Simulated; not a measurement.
Y3Sb4Au3: levels and charges under dearer methods

A database entry relaxed whole under r2SCAN at zero pressure (I-43d, No. 220):

```xyz
20
Lattice="-4.9541 4.9541 4.9541 4.9541 -4.9541 4.9541 4.9541 4.9541 -4.9541" Properties=species:S:1:pos:R:3 pbc="T T T"
Y     3.7155    0.0000    2.4770
Y     2.4770    3.7155    0.0000
Y     1.2385    0.0000    7.4311
Y     7.4311    1.2385    0.0000
Y     0.0000    2.4770    3.7155
Y     0.0000    7.4311    1.2385
Sb    0.8590    0.8590    0.8590
Sb   -1.6180    1.6180    6.5721
Sb   -0.8590    4.0951    0.8590
Sb    6.5721   -1.6180    1.6180
Sb    0.8590   -0.8590    4.0951
Sb    3.3360    3.3360    3.3360
Sb    4.0951    0.8590   -0.8590
Sb    1.6180    6.5721   -1.6180
Au    3.7155    4.9541   -2.4770
Au   -2.4770    3.7155    4.9541
Au    1.2385    4.9541    2.4770
Au    2.4770    1.2385    4.9541
Au    4.9541   -2.4770    3.7155
Au    4.9541    2.4770    1.2385
```

Its volume is 24.32 Å³ an atom, +2.8 % against the entry's 23.66, a cell as deposited in COD (1977).

Single points on this cell with plane-wave PAW DFT (r2SCAN 500 eV, hybrids 420 eV; fermi-dirac occupations of width 0.020 eV; no moments): r2SCAN on a 4×4×4 Γ-centred mesh; r2SCAN with spin-orbit coupling on a 4×4×4 Γ-centred mesh; HSE06 on a 4×4×4 Γ-centred mesh; PBE0 on a 4×4×4 Γ-centred mesh.

Question: How do gap, pressure and charges move from level to level?

Answer: The runs give:

| level | gap (eV), or kind | pressure (GPa) | Bader charge of Y (e) | Bader charge of Sb (e) | Bader charge of Au (e) |
| --- | --- | --- | --- | --- | --- |
| r2SCAN | 0.79 | 0.0 | +1.80 | -0.44 | -1.21 |
| r2SCAN with spin-orbit coupling | 0.69 | -0.4 | +1.81 | -0.43 | -1.24 |
| HSE06 | 0.97 | -0.8 | +1.81 | -0.45 | -1.21 |
| PBE0 | 1.52 | -0.9 | +1.82 | -0.46 | -1.21 |

Under r2SCAN the gap is 0.79 eV, over mesh and band path. HSE06 moves it by +0.18 eV and PBE0 by +0.74 eV; PBE0 keeps its exact exchange at long range, which widens the gap over HSE06's by 0.56 eV on their common mesh. Spin-orbit coupling moves the r2SCAN gap by -0.10 eV, which the hybrid values lack.

Caveats: the relaxation kept the start's symmetry; HSE06 is read on its mesh and at the zone's corners, PBE0 on its mesh alone; hybrid pressures are good to a few tenths of a GPa; pressure is positive in compression.

Timing: 5 timed runs behind this (inputs of 20 atoms) needed 69 s to 18 min of wall time each (median 5.1 min), on 6 threads of Intel Xeon 6975P-C (Granite Rapids). Launch command: `dft run input.yaml --threads 6 --pin off --max-ram 14336MiB --backend cpu --events-out ev --progress --plain --runs-dir out`. The hosts were shared with other jobs. The program was a development build.
